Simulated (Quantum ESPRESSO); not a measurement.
InRh under changes of volume

One of the cells (16.323 Å³/atom); the others are scaled copies at fixed shape and fractional positions:

```
In Rh
1.0
     3.19600    0.00000    0.00000
     0.00000    3.19600    0.00000
     0.00000    0.00000    3.19600
In Rh
1 1
Direct
  0.50000 0.50000 0.50000
  0.00000 0.00000 0.00000
```

* Program: Quantum ESPRESSO 7.5
* Functional: r2SCAN
* Potentials or basis: SG15 PBE 1.2
* Cutoff: 952 eV
* Density cutoff: 3810 eV
* k mesh: 6 × 6 × 6
* Occupations: fermi-dirac, width 0.05 eV
* Spin: no spin polarisation

```csv
volume (Å³/atom),energy over the lowest point (meV/atom),pressure (GPa)
15.343,25.92,10.5
15.670,?,?
15.996,0.56,2.0
16.323,0.00,-1.6
16.649,6.15,-4.6
16.976,18.10,-7.3
17.302,35.27,-9.7
```

**Question.** What does the run at 15.670 Å³/atom give?

**Answer.** Energy over the lowest point 8.87 meV/atom; pressure 6.0 GPa.

Worked out: A Birch-Murnaghan fit of order 3 (a polynomial in V^(-2/3)) to the other rows has its minimum at 16.18 Å³/atom with B0 = V·E''(V) = 173 GPa and B' = 5.6. It gives 8.84 meV/atom at 15.670 Å³/atom, against the run's 8.87, and -dE/dV = 6.1 GPa, against 6.0.

Energies are extrapolated to zero smearing.

Caveats: the potentials were made for another functional, which shifts forces and pressure.

Time and hardware: 7 timed runs behind this (r2SCAN single point; inputs of 2 atoms) took 4 to 4.4 min of wall time each (median 4.2 min), on 2 MPI ranks of Arm Neoverse N1. Launch command: `OMP_NUM_THREADS=1 mpirun -n 2 pw.x -nk 2 -in pw.in > pw.out`. The hosts were shared, so the times are rough.
